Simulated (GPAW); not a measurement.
The system is CaHg2.

```
Hg Ca
1.0
     5.40581    0.00000    0.00000
    -2.70290    4.68157    0.00000
     0.00000    0.00000    3.58987
Hg Ca
2 1
Direct
  0.33333 0.66667 0.05317
  0.66667 0.33333 0.94683
  0.00000 0.00000 0.00000
```

The cell comes from a database or a generator and needn't be the stable form of this composition.

Base run:

| Quantity | Value |
| --- | --- |
| Program | GPAW 26.7.0 |
| Functional | RPBE |
| Potentials or basis | the program's PAW data sets (release 1.2.1) made for this functional |
| Cutoff | 600 eV |
| Basis | pw |
| k mesh | 6 × 6 × 8 |
| Occupations | gaussian, width 0.1 eV |
| Spin | no spin polarisation |

Its results: pressure 2.1 GPa; largest force 0.072 eV/Å.

**Question.** The run is repeated on the same cell with these changes: functional from RPBE to revPBE; occupations from gaussian, width 0.1 eV to methfessel-paxton, width 0.2 eV. What comes out?

**Answer.** Pressure 1.7 GPa; largest force 0.064 eV/Å.

Caveats: this smearing can pin the Fermi level at a band edge (some runs).

Wall time of the runs with 3 atoms in the input: RPBE single point, 67 s; revPBE band structure, 2.4 min. They ran on one thread of Arm Neoverse V2. This isn't a like-for-like benchmark. The hosts were shared, so the times are rough.
